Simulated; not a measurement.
# Two inputs for ZnC2O4

Cell: a computed structure from the Materials Project (it need not be an observed phase), atoms as given.

```cif
data_ZnC2O4
_symmetry_space_group_name_H-M 'P2_1/c'
_symmetry_Int_Tables_number 14
_cell_length_a 5.3844
_cell_length_b 5.3117
_cell_length_c 6.3235
_cell_angle_alpha 90.000
_cell_angle_beta 119.588
_cell_angle_gamma 90.000
loop_
_atom_site_label
_atom_site_type_symbol
_atom_site_symmetry_multiplicity
_atom_site_Wyckoff_symbol
_atom_site_fract_x
_atom_site_fract_y
_atom_site_fract_z
Zn Zn 2 a 0.0000 0.0000 0.0000
C C 4 e 0.5456 0.1124 0.0900
O7 O 4 e 0.3610 0.3009 0.6393
O9 O 4 e 0.2012 0.8046 0.8242
```

One atom of each set is listed.

Reference run. All values are calculated (DFT, PBE, plane waves and PAW, scalar-relativistic, 420 eV cutoff, Γ-centred 7×6×6 k-points, Fermi–Dirac smearing 0.05 eV), not measured.

(1) The input is changed as follows: `scf.initial_density.chi_scale`: not typed → 0.1; `scf.occupations.width`: 0.05 → not typed; `scf.occupations.method`: fermi_dirac → tetrahedron_uncorrected; `total_charge`: not typed → -1. What happens to V_zz (10²¹ V/m²) and η?

Results:

(1) 

| site | V_zz reference | η reference | V_zz changed | η changed |
| --- | --- | --- | --- | --- |
| Zn | -8.52 | 0.96 | -8.59 | 0.90 |
| C | 3.36 | 0.41 | 1.60 | 0.99 |
| O7 | 9.46 | 0.95 | 10.15 | 0.58 |
| O9 | 9.17 | 0.84 | 9.82 | 0.39 |

The largest change of V_zz is on C, from 3.36 to 1.60. In per cent, |V_zz| changes by +1 on Zn, -52 on C, +7 on O (all sites that start above 2). Where |V_zz| stays above 0.1, η moves most on C, from 0.41 to 0.99. The changed cell holds a charge of -1 on a uniform background, so it isn't the neutral crystal. It has an odd number of electrons and no spin polarisation, so the extra carrier is shared by both spins and spread out, where a real one carries spin and can localise. At these positions the changed run has forces up to 2.7 eV/Å, so its atoms aren't at their own equilibrium. The gap no longer holds the Fermi energy in the changed run, so its gradients also hang on the k-mesh and the smearing. SCF iterations: 8 and 13. New warnings: band table not solved further.

On the reference run: The largest force is 0.3 eV/Å, so the atoms aren't at the calculated equilibrium and relaxing them would move these values.

Timing: of two timed runs behind this (inputs of 14 atoms), the shorter took 27 s of wall time and the longer 32 s, on one thread of AMD EPYC 9R45 (Zen 5). Launch command: `dft run input.yaml --threads 1 --pin off --max-ram 2560MiB --backend cpu --events-out ev --progress --plain --runs-dir out`. The hosts were shared, and the program was a development build.
